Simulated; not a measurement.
# Cs2GeF6: the band gap up the ladder of functionals

One table from this session's results is given with a row withheld; the runs are named, their logs left out.

Code: an electronic-structure code. PAW datasets, plane waves. (Simulation; spin polarisation is off.)

## Starting point

The cell was relaxed beforehand with r2SCAN.

It is cubic, Fm-3m (No. 225); conventional cell a = 8.979 Å, 20.11 Å³ an atom. Around Cs lie 12 F at 3.20 Å; around Ge lie 6 F at 1.81 Å; around F lie 1 Ge at 1.81 Å.

The structure in full:

```
Cs Ge F
1.0
     0.00000    4.48970    4.48970
     4.48970    0.00000    4.48970
     4.48970    4.48970    0.00000
Cs Ge F
2 1 6
Cartesian
  2.2449 2.2449 2.2449
  6.7346 6.7346 6.7346
  0.0000 0.0000 0.0000
  1.8073 4.4897 4.4897
  4.4897 1.8073 4.4897
  7.1721 4.4897 4.4897
  4.4897 7.1721 4.4897
  4.4897 4.4897 1.8073
  4.4897 4.4897 7.1721
```

The first run:

input.yaml reads:

```yaml
crystal:
  lattice:
    - [0.0, 4.4897041095, 4.4897041095]
    - [4.4897041095, 0.0, 4.4897041095]
    - [4.4897041095, 4.4897041095, 0.0]
  atoms:
    - { symbol: Cs, position: [0.25, 0.25, 0.25] }
    - { symbol: Cs, position: [0.75, 0.75, 0.75] }
    - { symbol: Ge, position: [0.0, 0.0, 0.0] }
    - { symbol: F, position: [0.7987274757, 0.2012725243, 0.2012725243] }
    - { symbol: F, position: [0.2012725243, 0.7987274757, 0.2012725243] }
    - { symbol: F, position: [0.2012725243, 0.7987274757, 0.7987274757] }
    - { symbol: F, position: [0.7987274757, 0.2012725243, 0.7987274757] }
    - { symbol: F, position: [0.2012725243, 0.2012725243, 0.7987274757] }
    - { symbol: F, position: [0.7987274757, 0.7987274757, 0.2012725243] }
kpoints:
  mp_grid: { grid: [6, 6, 6] }
  band_path:
    path:
      - [[0.0, 0.0, 0.0], [0.5, -5.213453872469e-35, 0.5], [0.625, 0.25, 0.625]]
      - [[0.375, 0.375, 0.75], [0.0, 0.0, 0.0], [0.5, 0.5, 0.5], [0.5, 0.25, 0.75], [0.5, -5.213453872469e-35, 0.5]]
    npoints: 10
hamiltonian:
  xc: pbe
scf:
  occupations: { method: fermi_dirac, width: 0.02 }
  n_extra_bands: 6
output:
  forces: true
  stress: true
  eigenvalues: true
```

On the command line:

```sh
$ dft run input.yaml --threads 2 --pin off --max-ram 20275MiB --backend cpu --events-out ev --progress --plain --runs-dir out
```

Among the steps run: PBE band path; r2SCAN at the same geometry; HSE06 at the same geometry; Single point with PBE+SOC; PBE0 at the same geometry.

One table of the session follows, with a row left open; its other results are not shown here.

```
  level  gap (eV)
    PBE      6.48
 r2SCAN      7.37
  HSE06      8.75
PBE+SOC      6.47
   PBE0         ?
```

Estimate the missing values for PBE0.

As computed: gap (eV): 9.52. In the column «gap (eV)» it is the highest.

Meshes: PBE 6×6×6, r2SCAN 6×6×6, HSE06 4×4×4, PBE+SOC 6×6×6, PBE0 4×4×4

Against HSE06, PBE is short by 2.27 eV, at 74 % of it, and r2SCAN 84 %. PBE0 lies 0.77 eV above HSE06, which differs from it by screening the long-range exchange.

Limits of these values: Warnings in the runs' records: stress scf threshold loose, xc potential rough in thin density, stress exchange threshold loose.

Run times: 5 timed runs behind this (inputs of 9 atoms) needed 6.6 to 49 s of wall time each (median 9.1 s), on 2 threads of AMD EPYC 7R13 (Zen 3), plus one NVIDIA H100 GPU for 3 of the runs. For example: PBE band structure, 6.6 s on 2 threads; r2SCAN single point, 7.1 s on 2 threads; PBE0 single point, 46 s on one NVIDIA H100 GPU, with 2 threads; HSE06 single point, 49 s on one NVIDIA H100 GPU, with 2 threads. The times give a sense of scale, and aren't a controlled comparison. The hosts were shared, and the program was a development build.
